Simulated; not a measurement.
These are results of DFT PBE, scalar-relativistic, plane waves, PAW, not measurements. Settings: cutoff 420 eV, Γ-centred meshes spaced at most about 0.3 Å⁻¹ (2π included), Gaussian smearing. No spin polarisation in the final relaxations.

These are static total energies at zero pressure.

Two forms of NiO2 were relaxed alike.

A.

```xyz
6
Lattice="2.8210 0.0000 0.0000 -1.4105 2.4430 0.0000 0.0000 0.0000 11.1249" Properties=species:S:1:pos:R:3 pbc="T T T"
Ni    0.0000    0.0000    0.0000
Ni    0.0000    0.0000    5.5625
O     1.4105    0.8143    0.9421
O     1.4105    0.8143    4.6204
O     0.0000    1.6287   10.1829
O     0.0000    1.6287    6.5045
```

B.

```xyz
3
Lattice="2.8211 0.0000 0.0000 -1.4106 2.4432 0.0000 0.0000 0.0000 5.3510" Properties=species:S:1:pos:R:3 pbc="T T T"
Ni    0.0000    0.0000    2.6755
O     1.4106    0.8144    3.6175
O     0.0000    1.6288    1.7335
```

**Question.** Which form is favoured at zero pressure, and by what margin per atom?

**Answer.** They are level within the accuracy (under 1 meV/atom apart). A has space group P6_3/mmc (No. 194), 12.8 Å³/atom and a gap of 1.18 eV on its mesh; B has the cadmium iodide type, space group P-3m1 (No. 164), 12.3 Å³/atom and a gap of 1.15 eV. In A, around Ni lie 6 O at 1.88 Å; around O lie 3 Ni at 1.88 Å. In B, Ni is surrounded by 6 O at 1.88 Å; around O lie 3 Ni at 1.88 Å. Origin: A is a Materials Project cell, relaxed; B is a Materials Project cell, relaxed. The part of the Crystallography Open Database at hand lists NiO2 in space group No. 12, which no cell shown has.

No dispersion correction is applied, so the spacing and binding between layers, chains or molecules are poorly described (P6_3/mmc, P-3m1), and this can change margins and order among such cells. Kohn–Sham gaps at this level usually fall short of measured ones. No Hubbard U is applied to the 3d shell of Ni. Trial moments died out on the coarse mesh in P6_3/mmc and P-3m1; another magnetic start might hold.

Wall times with 3 to 6 atoms in the input, where recorded: PBE single point (2 runs), 3.4 to 8.5 s each; PBE cell relaxation (2 runs), 8.2 s to 2.2 min each. They ran on one thread of Arm Neoverse V2. Launch command: `dft run input.yaml --threads 1 --pin off --max-ram 2560MiB --backend cpu --events-out ev --progress --plain --runs-dir out`. The times give a sense of scale, and aren't a controlled comparison. The hosts were shared with other jobs. The program was a development build.
